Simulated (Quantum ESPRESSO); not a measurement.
# Nd (Im-3m) in Quantum ESPRESSO: notebook

The runs below take Nd through band structure, with PBE.

All numbers are computed with Quantum ESPRESSO 7.5; they aren't measurements. Logs are shortened: lines on timing, memory, paths and dates and some standing lists are left out, and cuts for length are marked.

### 1 The structure

Symmetry: Im-3m, No. 229, cubic system. The conventional cell has a = 4.151 Å, b = 4.151 Å, c = 4.151 Å, α = 90.00°, β = 90.00°, γ = 90.00°. Nd (site symmetry m-3m) is surrounded by 8 Nd at 3.59 Å.

This isn't the form of Nd at room conditions, which is double hcp.

### 2 Band structure, PBE, collinear spin, ferromagnetic start

Contents of pw.in:

```
&CONTROL
  calculation = 'scf'
  prefix = 'pwscf'
  outdir = './tmp'
  pseudo_dir = './pseudo'
  tprnfor = .true.
  tstress = .true.
  disk_io = 'low'
/
&SYSTEM
  ibrav = 0
  nat = 1
  ntyp = 1
  ecutwfc = 50
  ecutrho = 300
  nbnd = 16
  occupations = 'smearing'
  smearing = 'fd'
  degauss = 0.00367493
  nspin = 2
  starting_magnetization(1) = 0.2143
/
&ELECTRONS
  conv_thr = 2d-10
  electron_maxstep = 120
  mixing_beta = 0.3
/
ATOMIC_SPECIES
Nd   144.2420 Nd.GGA_PBE-JTH.UPF
CELL_PARAMETERS angstrom
  -2.0754700287    2.0754700287    2.0754700287
   2.0754700287   -2.0754700287    2.0754700287
   2.0754700287    2.0754700287   -2.0754700287
ATOMIC_POSITIONS angstrom
Nd     0.0000000000    0.0000000000    0.0000000000
K_POINTS automatic
9 9 9 0 0 0
```

Contents of bands.in:

```
&CONTROL
  calculation = 'bands'
  prefix = 'pwscf'
  outdir = './tmp'
  pseudo_dir = './pseudo'
  disk_io = 'low'
  verbosity = 'high'
/
&SYSTEM
  ibrav = 0
  nat = 1
  ntyp = 1
  ecutwfc = 50
  ecutrho = 300
  nbnd = 16
  occupations = 'smearing'
  smearing = 'fd'
  degauss = 0.00367493
  nspin = 2
  starting_magnetization(1) = 0.2143
/
&ELECTRONS
  conv_thr = 1d-08
  electron_maxstep = 120
  mixing_beta = 0.3
  diago_full_acc = .true.
  startingwfc = 'random'
/
ATOMIC_SPECIES
Nd   144.2420 Nd.GGA_PBE-JTH.UPF
CELL_PARAMETERS angstrom
  -2.0754700287    2.0754700287    2.0754700287
   2.0754700287   -2.0754700287    2.0754700287
   2.0754700287    2.0754700287   -2.0754700287
ATOMIC_POSITIONS angstrom
Nd     0.0000000000    0.0000000000    0.0000000000
K_POINTS crystal
60
 0.0000000000  0.0000000000  0.0000000000 1
 0.0416666667 -0.0416666667  0.0416666667 1
 0.0833333333 -0.0833333333  0.0833333333 1
 0.1250000000 -0.1250000000  0.1250000000 1
 0.1666666667 -0.1666666667  0.1666666667 1
 0.2083333333 -0.2083333333  0.2083333333 1
 0.2500000000 -0.2500000000  0.2500000000 1
 0.2916666667 -0.2916666667  0.2916666667 1
 0.3333333333 -0.3333333333  0.3333333333 1
 0.3750000000 -0.3750000000  0.3750000000 1
 0.4166666667 -0.4166666667  0.4166666667 1
 0.4583333333 -0.4583333333  0.4583333333 1
 0.5000000000 -0.5000000000  0.5000000000 1
 0.4375000000 -0.4375000000  0.5000000000 1
 0.3750000000 -0.3750000000  0.5000000000 1
 0.3125000000 -0.3125000000  0.5000000000 1
 0.2500000000 -0.2500000000  0.5000000000 1
 0.1875000000 -0.1875000000  0.5000000000 1
 0.1250000000 -0.1250000000  0.5000000000 1
 0.0625000000 -0.0625000000  0.5000000000 1
 0.0000000000  0.0000000000  0.5000000000 1
 0.0000000000  0.0000000000  0.4444444444 1
 0.0000000000  0.0000000000  0.3888888889 1
 0.0000000000  0.0000000000  0.3333333333 1
 0.0000000000  0.0000000000  0.2777777778 1
 0.0000000000  0.0000000000  0.2222222222 1
 0.0000000000  0.0000000000  0.1666666667 1
 0.0000000000  0.0000000000  0.1111111111 1
 0.0000000000  0.0000000000  0.0555555556 1
 0.0000000000  0.0000000000  0.0000000000 1
 0.0227272727  0.0227272727  0.0227272727 1
 0.0454545455  0.0454545455  0.0454545455 1
 0.0681818182  0.0681818182  0.0681818182 1
 0.0909090909  0.0909090909  0.0909090909 1
 0.1136363636  0.1136363636  0.1136363636 1
 0.1363636364  0.1363636364  0.1363636364 1
 0.1590909091  0.1590909091  0.1590909091 1
 0.1818181818  0.1818181818  0.1818181818 1
 0.2045454545  0.2045454545  0.2045454545 1
 0.2272727273  0.2272727273  0.2272727273 1
 0.2500000000  0.2500000000  0.2500000000 1
 0.2708333333  0.1875000000  0.2708333333 1
 0.2916666667  0.1250000000  0.2916666667 1
 0.3125000000  0.0625000000  0.3125000000 1
 0.3333333333  0.0000000000  0.3333333333 1
 0.3541666667 -0.0625000000  0.3541666667 1
 0.3750000000 -0.1250000000  0.3750000000 1
 0.3958333333 -0.1875000000  0.3958333333 1
 0.4166666667 -0.2500000000  0.4166666667 1
 0.4375000000 -0.3125000000  0.4375000000 1
 0.4583333333 -0.3750000000  0.4583333333 1
 0.4791666667 -0.4375000000  0.4791666667 1
 0.5000000000 -0.5000000000  0.5000000000 1
 0.2500000000  0.2500000000  0.2500000000 1
 0.2083333333  0.2083333333  0.2916666667 1
 0.1666666667  0.1666666667  0.3333333333 1
 0.1250000000  0.1250000000  0.3750000000 1
 0.0833333333  0.0833333333  0.4166666667 1
 0.0416666667  0.0416666667  0.4583333333 1
 0.0000000000  0.0000000000  0.5000000000 1
```

Potentials or basis: JTH 2.0 PBE.

On the command line:

```bash
$ OMP_NUM_THREADS=1 pw.x -in pw.in > pw.out
$ OMP_NUM_THREADS=1 pw.x -in bands.in > bands.out
```

pw.out:

```text
This program is part of the open-source Quantum ESPRESSO suite
     for quantum simulation of materials; please cite
         "P. Giannozzi et al., J. Phys.:Condens. Matter 21 395502 (2009);
         "P. Giannozzi et al., J. Phys.:Condens. Matter 29 465901 (2017);
         "P. Giannozzi et al., J. Chem. Phys. 152 154105 (2020);
     in publications or presentations arising from this work. More details at

     file Nd.GGA_PBE-JTH.UPF: wavefunction(s)  6S 5P 0P 5D 0D 4F 0F renormalized
     Message from routine setup:
     using ibrav=0 with symmetry is DISCOURAGED, use correct ibrav instead

     G-vector sticks info
     --------------------
     sticks:   dense  smooth     PW     G-vecs:    dense   smooth      PW
     Sum        1035     693    217                21097    11489    1985

     Using Slab Decomposition

     bravais-lattice index     =            0
     lattice parameter (alat)  =       6.7932  a.u.
     unit-cell volume          =     241.3270 (a.u.)^3
     number of atoms/cell      =            1
     number of atomic types    =            1
     number of electrons       =        14.00
     number of Kohn-Sham states=           16
     kinetic-energy cutoff     =      50.0000  Ry
     charge density cutoff     =     300.0000  Ry
     scf convergence threshold =      2.0E-10
     mixing beta               =       0.3000
     number of iterations used =            8  plain     mixing
     Exchange-correlation= SLA PW PBX PBC
                           (   1   4   3   4   0   0   0)

     celldm(1)=   6.793224  celldm(2)=   0.000000  celldm(3)=   0.000000
     celldm(4)=   0.000000  celldm(5)=   0.000000  celldm(6)=   0.000000

     crystal axes: (cart. coord. in units of alat)
               a(1) = (  -0.577350   0.577350   0.577350 )
               a(2) = (   0.577350  -0.577350   0.577350 )
               a(3) = (   0.577350   0.577350  -0.577350 )

     reciprocal axes: (cart. coord. in units 2 pi/alat)
               b(1) = ( -0.000000  0.866025  0.866025 )
               b(2) = (  0.866025 -0.000000  0.866025 )
               b(3) = (  0.866025  0.866025  0.000000 )

     PseudoPot. # 1 for Nd read from file:
     Nd.GGA_PBE-JTH.UPF
     Pseudo is Projector augmented-wave + core cor, Zval = 14.0
     Generated using ATOMPAW code
     Shape of augmentation charge: SINC**2
     Using radial grid of 1105 points,  8 beta functions with:
                l(1) =   0
                l(2) =   0
                l(3) =   1
                l(4) =   1
                l(5) =   2
                l(6) =   2
                l(7) =   3
                l(8) =   3
     Q(r) pseudized with 0 coefficients

     atomic species   valence    mass     pseudopotential
     Nd               14.00   144.24200     Nd( 1.00)

     Starting magnetic structure
     atomic species   magnetization
     Nd              0.214

     48 Sym. Ops., with inversion, found

   Cartesian axes

     site n.     atom                  positions (alat units)
         1        Nd     tau(   1) = (   0.0000000   0.0000000   0.0000000  )

     number of k points=    35  Fermi-Dirac smearing, width (Ry)=  0.0037
                       cart. coord. in units 2pi/alat
        k(    1) = (   0.0000000   0.0000000   0.0000000), wk =   0.0013717
        k(    2) = (   0.0962250   0.0962250   0.0000000), wk =   0.0164609
        k(    3) = (   0.1924501   0.1924501   0.0000000), wk =   0.0164609
        k(    4) = (   0.2886751   0.2886751   0.0000000), wk =   0.0164609
        k(    5) = (   0.3849002   0.3849002   0.0000000), wk =   0.0164609
        k(    6) = (   0.1924501   0.0962250   0.0962250), wk =   0.0329218
[... 27 lines left out ...]
        k(   34) = (  -0.7698004  -0.0962250  -0.0962250), wk =   0.0109739
        k(   35) = (   0.0000000   0.0000000   0.7698004), wk =   0.0082305

     Dense  grid:    21097 G-vectors     FFT dimensions: (  40,  40,  40)

     Smooth grid:    11489 G-vectors     FFT dimensions: (  32,  32,  32)

     Generating pointlists ...
     new r_m :   0.4125 (alat units)  2.8022 (a.u.) for type    1

     Initial potential from superposition of free atoms

     starting charge      13.9938, renormalised to      14.0000
     Starting wfcs are   32 randomized atomic wfcs

     Self-consistent Calculation

     iteration #  1     ecut=    50.00 Ry     beta= 0.30
     Davidson diagonalization with overlap
     ethr =  1.00E-02,  avg # of iterations =  2.1

     total energy              =    -536.70716676 Ry
     estimated scf accuracy    <       0.91843091 Ry

     total magnetization       =     5.64 Bohr mag/cell
     absolute magnetization    =     5.64 Bohr mag/cell

     iteration #  2     ecut=    50.00 Ry     beta= 0.30
     Davidson diagonalization with overlap
     ethr =  6.56E-03,  avg # of iterations =  2.7

     total energy              =    -537.20073082 Ry
     estimated scf accuracy    <       4.26018366 Ry

     total magnetization       =     0.41 Bohr mag/cell
     absolute magnetization    =     0.41 Bohr mag/cell

     iteration #  3     ecut=    50.00 Ry     beta= 0.30
     Davidson diagonalization with overlap
     ethr =  6.56E-03,  avg # of iterations =  1.5

     total energy              =    -537.12805381 Ry
     estimated scf accuracy    <       0.47078329 Ry

     total magnetization       =     3.32 Bohr mag/cell
     absolute magnetization    =     3.32 Bohr mag/cell
[... 385 lines left out ...]
     total energy              =    -537.35850449 Ry
     estimated scf accuracy    <          1.9E-09 Ry

     total magnetization       =     4.08 Bohr mag/cell
     absolute magnetization    =     4.08 Bohr mag/cell

     iteration # 43     ecut=    50.00 Ry     beta= 0.30
     Davidson diagonalization with overlap
     ethr =  1.21E-11,  avg # of iterations =  1.0

     total energy              =    -537.35850448 Ry
     estimated scf accuracy    <          3.4E-09 Ry

     total magnetization       =     4.08 Bohr mag/cell
     absolute magnetization    =     4.08 Bohr mag/cell

     iteration # 44     ecut=    50.00 Ry     beta= 0.30
     Davidson diagonalization with overlap
     ethr =  1.21E-11,  avg # of iterations =  1.3

     Magnetic moment per site  (integrated on atomic sphere of radius R)
     atom   1 (R=0.412)  charge= 12.4300  magn=  3.7238

     End of self-consistent calculation

 ------ SPIN UP ------------

          k = 0.0000 0.0000 0.0000 (  1433 PWs)   bands (ev):

   -26.2845  -6.9688  -6.9688  -6.9688   7.2291  10.9660  10.9660  10.9660
    11.4304  11.4304  11.4304  11.5390  12.7988  12.7988  12.7988  15.0569

          k = 0.0962 0.0962 0.0000 (  1457 PWs)   bands (ev):

   -26.2701  -7.1006  -7.0081  -6.9699   7.5912  10.9377  10.9706  10.9725
    11.3906  11.3920  11.4154  11.4847  12.5938  12.7727  13.2579  14.7589

          k = 0.1925 0.1925 0.0000 (  1445 PWs)   bands (ev):

   -26.2333  -7.4182  -7.1059  -6.9729   8.4741  10.8858  10.9872  10.9873
    11.2932  11.3210  11.3886  11.4690  12.1338  12.5383  14.4231  14.6557

          k = 0.2887 0.2887 0.0000 (  1448 PWs)   bands (ev):

   -26.1910  -7.7555  -7.2138  -6.9765   9.1776  10.9989  10.9992  11.0264
    11.2324  11.2961  11.3788  11.4696  11.6689  12.5234  14.9751  15.4926

          k = 0.3849 0.3849 0.0000 (  1442 PWs)   bands (ev):

   -26.1631  -7.9640  -7.2826  -6.9789   9.2747  11.0025  11.1064  11.1068
    11.2080  11.3275  11.3427  11.3849  11.4713  13.2363  15.0993  15.7771

          k = 0.1925 0.0962 0.0962 (  1453 PWs)   bands (ev):

   -26.2444  -7.3187  -7.0544  -7.0007   8.2318  10.8905  10.9518  11.0091
    11.3099  11.3724  11.3802  11.4479  12.3808  12.4853  14.1143  14.4632
[... 126 lines left out ...]
          k =-0.0000-0.0000 0.5774 (  1417 PWs)   bands (ev):

   -26.1170  -7.6482  -7.4905  -7.4905  10.0834  10.3342  11.1235  11.1574
    11.1812  11.1812  11.3341  11.3341  11.6250  14.2353  14.2353  15.8219

          k = 0.0000-0.0962 0.6736 (  1431 PWs)   bands (ev):

   -26.0950  -7.7348  -7.5676  -7.5095   9.8605  10.0996  11.1029  11.1380
    11.2042  11.2440  11.3497  11.3766  11.4642  14.5267  14.5870  17.0304

          k =-0.7698-0.0962-0.0962 (  1433 PWs)   bands (ev):

   -26.0847  -7.6853  -7.6853  -7.5221   9.8060   9.8060  11.0940  11.1544
    11.2282  11.2282  11.3746  11.3942  11.3942  14.4803  16.3016  16.3016

          k = 0.0000 0.0000 0.7698 (  1440 PWs)   bands (ev):

   -26.0749  -7.6712  -7.6468  -7.6468   9.5540   9.6278  11.0913  11.2063
    11.2086  11.2086  11.3730  11.3730  11.4005  16.2133  16.2133  17.0066

 ------ SPIN DOWN ----------

          k = 0.0000 0.0000 0.0000 (  1433 PWs)   bands (ev):

   -24.6031  -5.5906  -5.5906  -5.5906   8.0965  13.2623  13.2623  13.2623
    13.6168  13.6168  13.6168  13.7790  13.7790  13.7790  14.0018  15.7842

          k = 0.0962 0.0962 0.0000 (  1457 PWs)   bands (ev):

   -24.5873  -5.7331  -5.6323  -5.5923   8.4665  13.0359  13.1056  13.2561
    13.5155  13.5225  13.5953  13.7519  13.7897  13.9691  14.4622  15.5610

          k = 0.1925 0.1925 0.0000 (  1445 PWs)   bands (ev):

   -24.5467  -6.0750  -5.7358  -5.5966   9.3612  12.6209  12.7226  13.2343
    13.4422  13.4605  13.5805  13.7230  13.7908  14.0853  15.5307  15.5745

          k = 0.2887 0.2887 0.0000 (  1448 PWs)   bands (ev):

   -24.5000  -6.4361  -5.8498  -5.6017  10.0505  12.3343  12.7140  13.2065
    13.4104  13.4501  13.6155  13.7103  13.7904  14.1319  15.8619  16.3465

          k = 0.3849 0.3849 0.0000 (  1442 PWs)   bands (ev):

   -24.4692  -6.6586  -5.9222  -5.6051  10.1161  12.1054  13.1452  13.1905
    13.4513  13.5508  13.6606  13.7056  13.7900  14.4671  15.9667  16.6101

          k = 0.1925 0.0962 0.0962 (  1453 PWs)   bands (ev):

   -24.5590  -5.9677  -5.6821  -5.6256   9.1182  12.6992  12.8160  13.2690
    13.4556  13.5161  13.5242  13.7100  13.8963  13.9734  15.2702  15.3596
[... 126 lines left out ...]
          k =-0.0000-0.0000 0.5774 (  1417 PWs)   bands (ev):

   -24.4192  -6.3187  -6.1432  -6.1432  10.9389  11.1361  13.1888  13.1999
    13.1999  13.4275  13.7492  13.7492  13.9318  15.4032  15.4032  16.9348

          k = 0.0000-0.0962 0.6736 (  1431 PWs)   bands (ev):

   -24.3951  -6.4063  -6.2247  -6.1646  10.6335  10.8753  13.1211  13.2293
    13.3258  13.4326  13.7964  13.8061  13.8666  15.6745  15.7404  18.0941

          k =-0.7698-0.0962-0.0962 (  1433 PWs)   bands (ev):

   -24.3839  -6.3512  -6.3512  -6.1765  10.5541  10.5541  13.1353  13.3090
    13.3090  13.4327  13.8289  13.8289  13.8331  15.6467  17.3745  17.3745

          k = 0.0000 0.0000 0.7698 (  1440 PWs)   bands (ev):

   -24.3732  -6.3356  -6.3085  -6.3085  10.2767  10.3512  13.2827  13.2881
    13.2881  13.4332  13.8302  13.8302  13.8486  17.2917  17.2917  18.0596

     the Fermi energy is    11.2609 ev

!    total energy              =    -537.35850449 Ry
     total all-electron energy =      -537.358504 Ry
     estimated scf accuracy    <          2.1E-11 Ry
     smearing contrib. (-TS)   =      -0.00844459 Ry
     internal energy E=F+TS    =    -537.35005990 Ry

     The total energy is F=E-TS. E is the sum of the following terms:
     one-electron contribution =     -27.36594761 Ry
     hartree contribution      =      23.79681751 Ry
     xc contribution           =     -13.92941726 Ry
     ewald contribution        =     -90.93281967 Ry
     one-center paw contrib.   =    -428.91869286 Ry

     total magnetization       =     4.08 Bohr mag/cell
     absolute magnetization    =     4.08 Bohr mag/cell

     convergence has been achieved in  44 iterations

     Forces acting on atoms (cartesian axes, Ry/au):

     atom    1 type  1   force =     0.00000000    0.00000000    0.00000000

     Total force =     0.000000     Total SCF correction =     0.000000

     Computing stress (Cartesian axis) and pressure

          total   stress  (Ry/bohr**3)                   (kbar)     P=      -23.23
  -0.00015792  -0.00000000  -0.00000000          -23.23       -0.00       -0.00
  -0.00000000  -0.00015792  -0.00000000           -0.00      -23.23       -0.00
  -0.00000000  -0.00000000  -0.00015792           -0.00       -0.00      -23.23

=------------------------------------------------------------------------------=
   JOB DONE.
=------------------------------------------------------------------------------=
```

It took 4.1 min on 1 thread of Arm Neoverse V1, shared host; peak memory 0.26 GiB.

What came out:

* Free energy: -7311.1349 eV
* Pressure: -2.3 GPa
* Band gap on the k mesh: none (metal or under the smearing width)
* Net moment: 4.08 μB per cell
* Absolute moment: 4.08 μB per cell
* Site moments: Nd +3.72 μB
* Valence electrons inside the program's atomic spheres: Nd 12.43

Levels at the corners of the path, in eV from the Fermi level:
Spin up:
```csv
point,band 7,band 8,band 9,band 10,band 11,band 12
Γ,-0.29,-0.29,0.17,0.17,0.17,0.28
H,-0.17,-0.05,-0.05,-0.05,0.12,0.12
N,-0.15,-0.12,-0.06,0.01,0.07,0.13
Γ,-0.29,-0.29,0.17,0.17,0.17,0.28
P,-0.08,-0.07,0.00,0.00,0.00,0.27
H,-0.17,-0.05,-0.05,-0.05,0.12,0.12
P,-0.08,-0.07,0.00,0.00,0.00,0.27
N,-0.15,-0.12,-0.06,0.01,0.07,0.13
```
Spin down:
```
point  band 1  band 2  band 3  band 4  band 5  band 6  band 7  band 8  band 9  band 10
    Γ  -35.86  -16.85  -16.85  -16.85   -3.16    2.00    2.00    2.00    2.36     2.36
    H  -35.63  -17.59  -17.59  -17.59   -1.07   -1.07    2.04    2.04    2.04     2.17
    N  -35.73  -17.95  -17.19  -16.87   -1.16    0.81    1.92    1.93    2.19     2.33
    Γ  -35.86  -16.85  -16.85  -16.85   -3.16    2.00    2.00    2.00    2.36     2.36
    P  -35.72  -17.42  -17.42  -17.42    1.07    1.07    1.07    2.20    2.20     2.20
    H  -35.63  -17.59  -17.59  -17.59   -1.07   -1.07    2.04    2.04    2.04     2.17
    P  -35.72  -17.42  -17.42  -17.42    1.07    1.07    1.07    2.20    2.20     2.20
    N  -35.73  -17.95  -17.19  -16.87   -1.16    0.81    1.92    1.93    2.19     2.33
```

Caveat: the magnetic or orbital state may not be the lowest; spin-orbit coupling is left out, which moves the levels of the heavy elements. The state reached can hang on the start; a lower one may exist.

(Continued in part 2 of 2.)
